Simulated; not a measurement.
## EuZn2P2: the effect of fixed moment

EuZn2P2:

```
CELL_PARAMETERS angstrom
4.06419 0.00000 0.00000
-2.03209 3.51969 0.00000
0.00000 0.00000 6.91073
ATOMIC_POSITIONS crystal
Eu 0.00000 0.00000 0.00000
Zn 0.33333 0.66667 0.63406
Zn 0.66667 0.33333 0.36594
P 0.33333 0.66667 0.27023
P 0.66667 0.33333 0.72977
```

The cell is a database's computed one.

Alike in all runs:

* Program: an electronic-structure code
* Task: single point
* Functional: PBEsol
* Potentials or basis: built-in PAW
* Cutoff: 420 eV (not typed: the program's choice for these potentials)
* k mesh: 6 × 6 × 4
* Occupations: fermi-dirac, width 0.05 eV

Question: One run gave: energy over the lowest run 2569.5 meV/atom; pressure 11.8 GPa; largest force 0.52 eV/Å. Which fixed moment did it use?
A. 7
B. 14
C. 8.8
D. 3.5
E. 10.5

Answer: B.

```csv
fixed moment,spin,starting moments,energy over the lowest run (meV/atom),pressure (GPa),largest force (eV/Å)
0,"collinear spin, program default start",-,1433.7,-5.9,0.40
1.8,"collinear spin, ferromagnetic start","[1.8, 0.0, 0.0, 0.0, 0.0] μB",964.9,-4.7,0.23
3.5,"collinear spin, ferromagnetic start","[3.5, 0.0, 0.0, 0.0, 0.0] μB",753.4,-4.1,0.23
5.2,"collinear spin, ferromagnetic start","[5.2, 0.0, 0.0, 0.0, 0.0] μB",262.6,-4.3,0.15
7,"collinear spin, ferromagnetic start","[7.0, 0.0, 0.0, 0.0, 0.0] μB",0.0,-3.2,0.14
8.8,"collinear spin, ferromagnetic start","[8.8, 0.0, 0.0, 0.0, 0.0] μB",390.0,-2.6,0.50
10.5,"collinear spin, ferromagnetic start","[10.5, 0.0, 0.0, 0.0, 0.0] μB",974.5,1.1,0.69
14,"collinear spin, ferromagnetic start","[14.0, 0.0, 0.0, 0.0, 0.0] μB",2569.5,11.8,0.52
```

Caveats: the total moment is fixed, so each spin has its own Fermi level; the PAW data sets come from PBE, with cores solved anew for the run's functional, which leaves a small shift of forces and pressure; the thresholds are loose for stress; a cell with one magnetic atom can't hold antiferromagnetic order, which such compounds often take (some runs).

Time and hardware: 8 timed runs behind this (PBEsol single point; inputs of 5 atoms) needed 7.1 to 17 s of wall time each (median 9.8 s), on 2 threads of Arm Neoverse V2. Launch command: `dft run input.yaml --threads 2 --pin off --max-ram 5632MiB --backend cpu --events-out ev --progress --plain --runs-dir out`. The hosts were shared, and the program was a development build.
